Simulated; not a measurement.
## ZnS with phosphorus replacing S: Gradients around a point defect

Defect: phosphorus replacing S, cell charge -1, 32 atoms; a supercell of ZnS (wurtzite type, P6_3mc) built from an entry of the Crystallography Open Database (COD), with the ions relaxed around the defect (PBE).

```cif
data_Zn16PS15
_symmetry_space_group_name_H-M 'P3m1'
_symmetry_Int_Tables_number 156
_cell_length_a 7.6220
_cell_length_b 7.6220
_cell_length_c 12.4680
_cell_angle_alpha 90.000
_cell_angle_beta 90.000
_cell_angle_gamma 120.000
loop_
_atom_site_label
_atom_site_type_symbol
_atom_site_symmetry_multiplicity
_atom_site_Wyckoff_symbol
_atom_site_fract_x
_atom_site_fract_y
_atom_site_fract_z
Zn1 Zn 1 a 0.0000 0.0000 0.0087
Zn2 Zn 1 a 0.0000 0.0000 0.5001
Zn3 Zn 3 d 0.0029 0.5015 0.0049
Zn4 Zn 3 d 0.9996 0.4998 0.5018
Zn9 Zn 3 d 0.1614 0.8386 0.2502
Zn10 Zn 3 d 0.1669 0.8331 0.7525
Zn15 Zn 1 c 0.6667 0.3333 0.2478
Zn16 Zn 1 c 0.6667 0.3333 0.7555
P P 1 a 0.0000 0.0000 0.1905
S18 S 1 a 0.0000 0.0000 0.6890
S19 S 3 d 0.0029 0.5014 0.1911
S20 S 3 d 0.9983 0.4992 0.6897
S25 S 3 d 0.1676 0.8324 0.4413
S26 S 3 d 0.1669 0.8331 0.9379
S31 S 1 c 0.6667 0.3333 0.4381
S32 S 1 c 0.6667 0.3333 0.9420
```

One atom of each set is listed.

Computed with an electronic-structure code: DFT, PBE, plane waves and PAW, scalar-relativistic, 420 eV cutoff, Γ-centred 3×3×2 k-points, Fermi–Dirac smearing 0.01 eV, cell charge -1.

V_zz is the principal component of the electric field gradient with the largest magnitude, η = (V_xx − V_yy)/V_zz and C_Q = eQV_zz/h.

Moments used: Q(67Zn) = 122.0 mb; Q(33S) = -69.40 mb. A dash for C_Q marks nuclei without such a moment.

The last gradient column comes from a run on the pure host: its own cell of 4 atoms at the same lattice, PBE, 10×10×6 k-points, ions relaxed with PBE. Small differences can come from the two k-meshes.

Task: List the sites by distance from the defect with their parameters.

Result: The run is not spin-polarised.

```
site  atoms alike  distance (Å)  V_zz (10²¹ V/m²)     η  C_Q (MHz)  V_zz (η) in the pure host
   P            1          0.00              1.02  0.00          –              S 0.19 (0.00)
 Zn9            3          2.26             -5.95  0.27      -17.6               0.022 (0.00)
 Zn1            1          2.27             -6.05  0.00      -17.8               0.022 (0.00)
 S19            3          3.81             -2.12  0.65       3.55                0.19 (0.00)
 S25            3          3.83             -1.48  0.20       2.48                0.19 (0.00)
 S26            3          3.84             -1.43  0.74       2.40                0.19 (0.00)
 Zn2            1          3.86              0.99  0.00       2.93               0.022 (0.00)
Zn15            1          4.46              1.81  0.00       5.35               0.022 (0.00)
 Zn3            3          4.46             -1.13  0.55      -3.34               0.022 (0.00)
 S31            1          5.38             -0.30  0.00      0.496                0.19 (0.00)
 S32            1          5.38              0.81  0.00      -1.36                0.19 (0.00)
 Zn4            3          5.44              0.64  0.74       1.88               0.022 (0.00)
Zn16            1          6.98             -0.75  0.00      -2.20               0.022 (0.00)
 S20            3          7.30              0.21  0.80     -0.347                0.19 (0.00)
```

The nearest sites are listed, then the nearest (where missing) and the farthest of each element: 14 of 16 sites, with |V_zz| up to 0.95 on the others.

Against the pure host, among the host's own atoms, the gradient tensor moves most on Zn1 at 2.27 Å, by 6.07 along its most changed direction (V_zz from 0.022 to -6.05); on S20, the farthest listed (7.30 Å), it moves by 0.35. On S19, S26 and S20 the largest value lies along another axis than in the host, so the two V_zz can't be compared directly. On S25 and S31 the defect's part outweighs the host's, and V_zz turns sign along the same axis.

The impurity has 4 Zn at 2.26–2.27 Å.

The defect repeats with the cell of 32 atoms, so it feels its images. S19, Zn15, Zn3, S31, S32, Zn4 and Zn16 and others lie about as near to a second image as to the first, so V_zz and η there (zeros too) aren't those beside a lone defect. The relaxation keeps the site symmetry 3m of the start, so the impurity can move only along its axis; a start off the site could end lower. A uniform background compensates the cell's charge.

The relaxation (7 steps) took 7.1 min of wall time (7.1 min of CPU time) and 1.4 GiB at its peak, on 1 thread of AMD EPYC 7R13 Processor (Zen 3) (x86_64; 16 cores open to the job, memory cap 3.0 GiB, no GPU), a shared host with a load of 0.7 a core.
